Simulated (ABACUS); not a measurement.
Crystal: SbAs.

```
Sb As
1.0
     2.01275    1.16206    3.61233
    -2.01275    1.16206    3.61233
     0.00000   -2.32412    3.61233
Sb As
1 1
Direct
  0.50000 0.50000 0.50000
  0.00000 0.00000 0.00000
```

Measurements of this composition are mostly on another form, of space group No. 160.

| Quantity | Value |
| --- | --- |
| Program | ABACUS 3.10.1 |
| Task | single point |
| Functional | PBE |
| Potentials or basis | PseudoDojo NC SR 0.4.1 PBE standard |
| Cutoff | 1361 eV |
| Density cutoff | 5442 eV |
| Basis | DZP LCAO (the cutoffs set its grid) |
| k mesh | 8 × 8 × 8 |
| Occupations | fermi-dirac, width 0.05 eV |
| Spin | no spin polarisation |

On this cell: pressure -0.1 GPa; largest force under 0.003 eV/Å; band gap on the k mesh none (metal or under the smearing width).

The same run follows on a disturbed copy (atoms moved at random, drawn with an rms of 0.05 Å):

```
Sb As
1.0
     2.01275    1.16206    3.61233
    -2.01275    1.16206    3.61233
     0.00000   -2.32412    3.61233
Sb As
1 1
Direct
  0.48957 0.49832 0.50457
  0.99150 0.00941 0.00433
```

What does the disturbed cell give?

The energy (extrapolated to zero smearing) moves by -3.5 meV/atom; pressure 0.0 GPa; largest force 0.256 eV/Å; band gap on the k mesh none (metal or under the smearing width).

Forces in eV/Å, atoms in the order of the input:
```
Sb   0.038 -0.032 -0.251
As  -0.038  0.032  0.251
```

Stress tensor (GPa, compression positive):
```
 1.19 -0.02 -0.06
-0.02  1.18  0.05
-0.06  0.05 -2.42
```

The energy falls, though the first cell shows no forces: that form is unstable against this distortion, unless noise or another electronic state is at work.

Caveats: the atomic orbitals were generated for these runs and aren't a published set; the basis of atomic orbitals isn't converged, which shifts pressures, moduli and gaps.

Of two timed runs behind this (PBE single point; inputs of 2 atoms), the shorter took 5.4 s of wall time and the longer 7.8 s, on 4 MPI ranks of Intel Xeon Platinum 8488C (Sapphire Rapids). Launch command: `OMP_NUM_THREADS=1 mpirun -np 4 abacus > log`. The hosts were shared with other jobs.
